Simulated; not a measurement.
The system is SrO.

```
Sr O
1.0
     0.00000    2.56630    2.56630
     2.56630    0.00000    2.56630
     2.56630    2.56630    0.00000
Sr O
1 1
Direct
  0.50000 0.50000 0.50000
  0.00000 0.00000 0.00000
```

Base run:

| Quantity | Value |
| --- | --- |
| Program | unnamed code |
| Functional | r2SCAN |
| Potentials or basis | all-electron LAPW, scalar-relativistic |
| Cutoff | 217 eV |
| Density cutoff | 868 eV |
| Basis error allowed | 0.001 eV/atom |
| k mesh | 9 × 9 × 9 |
| Occupations | fermi-dirac, width 0.05 eV |
| Spin | no spin polarisation |

Its results: band gap on the k mesh 3.85 eV, indirect (least direct gap 3.93 eV); pressure 1.5 GPa.

After a change of settings the same cell gave: band gap on the k mesh 3.21 eV, indirect (least direct gap 3.29 eV); pressure -3.8 GPa. Which change was it?
A. functional from r2SCAN to PBEsol; potentials or basis from all-electron LAPW, scalar-relativistic to all-electron PAW datasets made for the crystal
B. functional from r2SCAN to PBEsol
C. functional from r2SCAN to RPBE
D. functional from r2SCAN to LDA

D.

r2SCAN gives the wider gap, since meta-GGAs in the generalised Kohn-Sham scheme recover part of the derivative discontinuity.

Not every run made on this cell is shown here.

Wall time of the runs with 2 atoms in the input: LDA band structure, 7 s; RPBE band structure, 7.2 s; PBE single point, 8 s; PBEsol band structure (2 runs), 7.9 to 9.8 s each; r2SCAN band structure, 11 s. They ran on one thread of Arm Neoverse V1 or Arm Neoverse V2. Each time covers all that its run computed. The hosts were shared, and the program was a development build.
